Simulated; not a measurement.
# MgTl: from the listed structure to its properties

One table from this session's results is given with a row withheld; the runs are named, their logs left out.

Program: an electronic-structure code. Level of theory: DFT r2SCAN, scalar-relativistic, plane waves, PAW. These are calculated values, not measurements.

### The system as given

Symmetry: Pm-3m, No. 221, cubic system. Conventional cell: a = 3.635 Å, b = 3.635 Å, c = 3.635 Å, α = 90.00°, β = 90.00°, γ = 90.00°. Mg (site symmetry m-3m) has 8 Tl at 3.15 Å as nearest neighbours. Tl (site symmetry m-3m) is surrounded by 8 Mg at 3.15 Å.

Coordinates:

```
CELL_PARAMETERS angstrom
3.63500 0.00000 0.00000
0.00000 3.63500 0.00000
0.00000 0.00000 3.63500
ATOMIC_POSITIONS crystal
Mg 0.00000 0.00000 0.00000
Tl 0.50000 0.50000 0.50000
```

The structure comes from the Crystallography Open Database.

The first run:

(A quick probe on a coarse mesh, which set the mesh and smearing, is not shown.)

input.yaml

```yaml
crystal:
  lattice:
    - [3.635, 0.0, 0.0]
    - [0.0, 3.635, 0.0]
    - [0.0, 0.0, 3.635]
  atoms:
    - { symbol: Mg, position: [0.0, 0.0, 0.0] }
    - { symbol: Tl, position: [0.5, 0.5, 0.5] }
basis:
  ecutwfc: 500
kpoints:
  mp_grid: { grid: [12, 12, 12] }
hamiltonian:
  xc: r2scan
scf:
  occupations: { method: gaussian, width: 0.1 }
output:
  forces: true
  stress: true
  eigenvalues: true
relax:
  adjacent_minimum: "off"
  f_tol: 0.005
  max_steps: 80
  cell: { stress_tol: 0.05 }
```

Steps of the session up to this table: The relaxation; Bands, states and charges; Point at V/V0 = 0.97; The cell scaled to 1.03 of its volume; Point at V/V0 = 0.94; Point at V/V0 = 1.06.

One of the session's tables, all rows but one given; the rest of the session is left out.

It belongs to the step «Fit of the equation of state». 

```
volume (Å³/atom)  energy above the lowest point (meV/atom)  pressure (GPa)
          22.574                                      12.6            2.86
          23.295                                         ?               ?
          24.015                                       0.0            0.04
          24.735                                       2.3           -1.04
          25.456                                       9.1           -1.95
```

**Question.** Estimate the row for volume (Å³/atom) = 23.295.

Worked estimate for «energy above the lowest point (meV/atom)». A straight line through the neighbours (22.574, 12.6) and (24.015, 0.0) gives 12.6 + (0.0 − 12.6) × (23.295 − 22.574) / (24.015 − 22.574) = 6.3; a parabola fitted to 3 rows on both sides gives 3.4.

The run gave: energy above the lowest point (meV/atom): 3.1; pressure (GPa): 1.34. In «energy above the lowest point (meV/atom)» the line misses by +3.2 and the parabola by +0.3.

Wall-clock times with 2 atoms in the input, where recorded: r2SCAN single point (6 runs), 3 to 35 s each; r2SCAN cell relaxation, 20 s. They ran on one thread of Arm Neoverse V1. Launch command: `dft run input.yaml --threads 1 --pin off --max-ram 2560MiB --backend cpu --events-out ev --progress --plain --runs-dir out`. Each time covers all that its run computed. The hosts were shared with other jobs. The program was a development build.
